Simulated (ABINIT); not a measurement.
Crystal: SnS2.

```
CELL_PARAMETERS angstrom
3.67585 0.00000 0.00000
-1.83792 3.18338 0.00000
0.00000 0.00000 12.33895
ATOMIC_POSITIONS crystal
Sn 0.66667 0.33333 0.12501
Sn 0.33333 0.66667 0.62501
S 0.00000 0.00000 0.50659
S 0.00000 0.00000 0.00659
S 0.33333 0.66667 0.24340
S 0.66667 0.33333 0.74340
```

Measurements of this composition are mostly on another form, of space group No. 164.

Base run:

* Program: ABINIT 10.8.3 (patched build)
* Functional: PBEsol
* Potentials or basis: JTH PAW PBE v2.0
* Cutoff: 599 eV
* k mesh: 8 × 8 × 3
* Occupations: fermi-dirac, width 0.05 eV
* Spin: no spin polarisation

Its results: band gap on the k mesh 1.32 eV, indirect (least direct gap 1.53 eV); pressure -0.5 GPa; largest force 0.047 eV/Å.

Q: The run is repeated on the same cell with these changes: functional from PBEsol to LDA; potentials or basis from JTH PAW PBE v2.0 to JTH PAW LDA v2.0. What comes out?

A: Band gap on the k mesh 1.21 eV, indirect (least direct gap 1.43 eV); pressure -2.2 GPa; largest force 0.064 eV/Å.

Caveats: spin-orbit coupling is left out, which moves the levels of the heavy elements; the PAW data sets were made with another functional, which shifts forces and pressure a little (some runs); this functional lacks dispersion, which binds the layers, so the pressure and a relaxed spacing across them are unreliable (some runs).

Wall times with 6 atoms in the input: PBEsol band structure, 9.3 min; LDA band structure, 9.7 min. They ran on one thread of Intel Xeon 6975P-C (Granite Rapids). Launch command: `abinit run.abi > log 2>&1`. Each time covers all that its run computed. The hosts were shared with other jobs, which can slow a run.
